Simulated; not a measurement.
Crystal: Cd2SeS.

```
Cd Se S
1.0
     4.29765    0.00000    0.00000
    -2.14883    3.72188    0.00000
     0.00000    0.00000    7.00787
Cd Se S
2 1 1
Cartesian
  0.0000 2.4813 0.0676
  0.0000 0.0000 3.4354
  0.0000 2.4813 4.3851
  0.0000 0.0000 0.8576
```

The cell comes from a database or a generator and needn't be the stable form of this composition.

Base run:

| Item | Value |
| --- | --- |
| Program | unnamed code |
| Functional | PBEsol |
| Potentials or basis | all-electron LAPW, scalar-relativistic |
| Cutoff | 246 eV (chosen from the basis error) |
| Basis error allowed | 0.002 eV/atom |
| k mesh | 7 × 7 × 4 |
| Occupations | fermi-dirac, width 0.05 eV |
| Spin | no spin polarisation |

Its results: band gap on the k mesh 0.56 eV, direct; pressure -2.9 GPa; largest force 0.031 eV/Å.

**Question.** The run is repeated on the same cell with these changes: functional from PBEsol to r2SCAN. What comes out?

**Answer.** Band gap on the k mesh 1.15 eV, direct; pressure -1.7 GPa; largest force 0.025 eV/Å.

r2SCAN gives the wider gap, since meta-GGAs in the generalised Kohn-Sham scheme recover part of the derivative discontinuity.

Wall times with 4 atoms in the input: PBEsol band structure, 46 s; r2SCAN band structure, 49 s. They ran on 2 threads of Arm Neoverse V2. The times give a sense of scale, and aren't a controlled comparison. The hosts were shared with other jobs. The program was a development build.
